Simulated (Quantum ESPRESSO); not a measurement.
## EuO in Quantum ESPRESSO: convergence with k mesh

The system is EuO.

```
Eu O
1.0
     0.00000    2.57195    2.57195
     2.57195    0.00000    2.57195
     2.57195    2.57195    0.00000
Eu O
1 1
Direct
  0.00000 0.00000 0.00000
  0.50000 0.50000 0.50000
```

| Quantity | Value |
| --- | --- |
| Program | Quantum ESPRESSO 7.5 |
| Task | single point |
| Functional | PBEsol |
| Potentials or basis | JTH 2.0 LDA |
| Cutoff | 680 eV |
| Density cutoff | 4082 eV |
| k mesh | 1 × 1 × 1 |
| Occupations | gaussian, width 0.136 eV |
| Spin | collinear spin, ferromagnetic start |
| Starting moments | [7.0, 0.0] μB |

These are the settings of the first run; the series varies k mesh, with any setting tied to it.

Hardware: 1 thread of Arm Neoverse V1, with other jobs on the host.

```tsv
k mesh	energy less the tightest run, at zero smearing (meV/atom)	pressure (GPa)	absolute moment (μB)	gap on the mesh (eV)	SCF cycles	CPU time (s)	peak memory (GiB)
1 × 1 × 1	4034.04	52.33	7.12	1.499	19	56	0.23
3 × 3 × 3	2.34	-8.57	7.22	0.000	14	46	0.24
4 × 4 × 4	-5.39	-9.12	7.10	0.000	15	55	0.24
5 × 5 × 5	-4.05	-9.38	7.10	0.000	16	61	0.24
7 × 7 × 7	0.22	-9.20	7.15	0.000	15	68	0.25
8 × 8 × 8	0.90	-9.29	7.13	0.000	15	77	0.26
9 × 9 × 9	0.79	-9.18	7.14	0.000	15	82	0.26
11 × 11 × 11	0.37	-9.26	7.12	0.000	15	100	0.28
13 × 13 × 13	0.00	-9.22	7.13	0.000	15	130	0.31
```

Against the tightest run, the energy stays within 1 meV/atom from 7 × 7 × 7 on; the pressure stays within 0.1 GPa from 7 × 7 × 7 on; the absolute moment stays within 0.02 μB from 7 × 7 × 7 on; the gap on the mesh stays within 0.01 eV from 3 × 3 × 3 on. Meshes of other sizes hit other points, so gaps and Fermi surfaces needn't settle smoothly. The tightest run that finished is the yardstick and may itself not be fully converged.

Caveat, for the tightest run too: the potentials were made for another functional, which shifts forces and pressure; spin-orbit coupling is left out, which moves the levels of the heavy elements; a cell with one magnetic atom can't hold antiferromagnetic order, which such compounds often take; without U or exact exchange the f levels are misplaced, which can close gaps and shift moments and volumes. The state reached can hang on the start; a lower one may exist.
